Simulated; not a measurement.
Al2O3:

```
Al O
1.0
     4.83556   -2.75217    0.00000
     4.83556    2.75217    0.00000
     0.00000    0.00000    4.92453
Al O
4 6
Direct
  0.00767 0.32864 0.93177
  0.67136 0.99233 0.93177
  0.32864 0.00767 0.43177
  0.99233 0.67136 0.43177
  0.21910 0.78090 0.48915
  0.10106 0.34116 0.58752
  0.65884 0.89894 0.58752
  0.34116 0.10106 0.08752
  0.89894 0.65884 0.08752
  0.78090 0.21910 0.98915
```

Measurements of this composition are mostly on another form, of space group No. 167.

Base run:

```yaml
Program: an electronic-structure code
Functional: r2SCAN
Potentials_or_basis: built-in PAW
Cutoff: "500 eV (not typed: the program's choice for these potentials)"
k_mesh: 6 × 6 × 6
Occupations: fermi-dirac, width 0.05 eV
Spin: no spin polarisation
```

Its results: band gap on the k mesh 4.97 eV, direct; pressure 0.3 GPa; largest force 0.072 eV/Å.

Problem. The run is repeated on the same cell with these changes: functional from r2SCAN to LDA; cutoff from 500 eV (not typed: the program's choice for these potentials) to 420 eV (not typed: the program's choice for these potentials). What comes out?

Solution. Band gap on the k mesh 4.18 eV, direct; pressure -2.4 GPa; largest force 0.113 eV/Å.

r2SCAN gives the wider gap, since meta-GGAs in the generalised Kohn-Sham scheme recover part of the derivative discontinuity.

Caveats: the PAW data sets come from PBE, with cores solved anew for the run's functional, which leaves a small shift of forces and pressure.

Wall-clock times with 10 atoms in the input: LDA band structure, 27 s; r2SCAN band structure, 28 s. They ran on 4 threads of Arm Neoverse V2. Launch command: `dft run input.yaml --threads 4 --pin off --max-ram 11264MiB --backend cpu --events-out ev --progress --plain --runs-dir out`. This isn't a like-for-like benchmark. The hosts were shared, and the program was a development build.
